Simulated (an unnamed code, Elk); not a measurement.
## Do two all-electron codes agree on CaSe?

```yaml
crystal:
  lattice:
    - [0.00000, 2.95600, 2.95600]
    - [2.95600, 0.00000, 2.95600]
    - [2.95600, 2.95600, 0.00000]
  atoms:
    - { symbol: Ca, position: [0.00000, 0.00000, 0.00000] }
    - { symbol: Se, position: [0.50000, 0.50000, 0.50000] }
```

Atoms are numbered in the order listed.

The conventional cell has a = 5.912 Å, b = 5.912 Å, c = 5.912 Å, α = 90.00°, β = 90.00°, γ = 90.00°. Ca (atom 1) has 6 Se at 2.96 Å as nearest neighbours. Se (atom 2) is surrounded by 6 Ca at 2.96 Å.

The cell is COD entry 1010880, as deposited and not checked against the literature; nothing was relaxed. It is an old determination, and later ones may differ.

All numbers are computed: DFT, PBE, all-electron LAPW, scalar-relativistic (unnamed code); DFT, PBE, all-electron APW+lo, Dirac cores, scalar-relativistic bands (Elk 11.2.3 with local patches).

For LAPW: a Γ-centred 7×7×7 k mesh, Fermi–Dirac smearing of 0.02 eV, basis error target 0.25 meV/atom, no spin polarisation. Elk uses a Γ-centred 8×8×8 k mesh, Fermi–Dirac smearing of 0.0272 eV, R·Kmax = 8 on the mean sphere radius, lmax = 10; local orbitals for empty d or f shells were added to the species files.

Levels are in eV from the valence-band top of each run, named by the unnamed code's filling and matched by band index.

```csv
quantity,unnamed code,Elk,difference
band gap (eV),2.029,2.028,-0.001
"third level below zero at U (0.625, 0.250, 0.625)",-2.257,-2.257,0.000
"highest filled level at U (0.625, 0.250, 0.625)",-1.113,-1.113,0.000
"lowest empty level at U (0.625, 0.250, 0.625)",3.279,3.279,0.000
"third level below zero at L (0.500, 0.500, 0.500)",-3.282,-3.283,-0.001
"highest filled level at L (0.500, 0.500, 0.500)",-1.195,-1.195,0.000
"lowest empty level at L (0.500, 0.500, 0.500)",4.523,4.526,+0.003
"lowest empty level at Γ (0.000, 0.000, 0.000)",3.356,3.354,-0.002
```

(1) How closely do the listed levels (all under 8 eV) agree, and where least?

## Answers

(1) On average within 1 meV; the largest difference is 3 meV, for the lowest empty level at L (0.500, 0.500, 0.500). Mesh, smearing or basis can differ between the runs, so the differences give a measure of numerical error and don't rank the programs.

Wall-clock times with 2 atoms in the input: unnamed code, 12 s on one thread of Arm Neoverse V1. The times give a sense of scale. The hosts were shared with other jobs. The unnamed code was a development build.
